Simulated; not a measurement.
Space group P-6m2 (No. 187). a = 2.925 Å, b = 2.925 Å, c = 3.913 Å, α = 90.00°, β = 90.00°, γ = 120.00°
```json
{"atom": "W", "site": "1f", "symmetry": "-6m2", "x": "0.6667", "y": "0.3333", "z": "0.5000"}
{"atom": "N", "site": "2g", "symmetry": "3m.", "x": "0.0000", "y": "0.0000", "z": "0.8182"}
```

Equation of state of this WN2 structure (not necessarily the ground state), with shape and atoms relaxed at each volume where symmetry leaves them free. The calculation used an electronic-structure code, DFT PBE, scalar-relativistic, plane waves, PAW.

Cutoff 420 eV; k points 12×12×8 on the computed 3-atom cell (Γ-centred); Gaussian smearing, width 0.02 eV; no spin polarisation.

```csv
V (Å³/atom),E − E(largest V) (meV/atom),P (GPa),gap on mesh (eV)
8.506,99.26,57.53,1.16
8.796,11.86,39.53,1.22
9.086,-45.40,24.19,1.21
9.375,-77.06,11.13,1.16
9.665,-86.90,0.01,1.11
9.955,-78.09,-9.47,1.06
10.245,-53.43,-17.54,1.01
10.632,0.00,-26.43,0.94
```

Fit a third-order Birch–Murnaghan equation to E(V).

V0 = 9.67 Å³/atom, B0 = 341 GPa, B0' = 4.3.

Spin-orbit coupling is left out, which matters for the bands of heavy elements.

Wall times with 3 atoms in the input, where recorded: PBE fixed-volume relaxation (7 runs), 37 to 47 s each on one thread of Arm Neoverse V1; PBE cell relaxation, 70 s on one thread of Intel Xeon at 2.5 GHz (Skylake/Cascade Lake). This isn't a like-for-like benchmark. The hosts were shared, so the times are rough. The program was a development build.
